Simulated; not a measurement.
Runs of the program on SnSe. The cell holds a slab with vacuum, 4 atoms: a = 4.285 Å, b = 4.285 Å, c = 10.991 Å, α = 90.00°, β = 90.00°, γ = 90.00°.

```tsv
level	gap on the mesh (eV)	relaxed volume (Å³/atom)
PBE	1.51	(b)
PBE+D3(BJ)-ATM	0.45	26.76
PBE+D3(BJ)	0.44	26.66
PBE+D4	0.44	(a)
```

Alike in all rows: task relaxation of cell and atoms; potentials or basis built-in PAW; no spin polarisation; cell relaxed; k mesh 6 × 6 × 3; cutoff (eV) 420; smearing fermi-dirac 0.05 eV.

Question: Fill in the values left out.

Answer: (a) 26.62; (b) 51.12.

Caveats: odd divisions of the mesh miss points on the zone boundary, where band edges often lie, so the gap on the mesh can be too wide; the plane-wave basis is chosen anew once the cell has moved, so the energies of steps on either side of that aren't comparable; spin-orbit coupling is left out, which moves the levels of the heavy elements; the volume moved by over 15 % (some runs).

A k mesh can miss the band edges, and the runs leave out spin-orbit coupling on Se, Sn.

Run times: 4 timed runs behind this (inputs of 4 atoms) took 20 s to 1.7 min of wall time each, on 2 threads of Arm Neoverse V2. The hosts were shared with other jobs. The program was a development build.
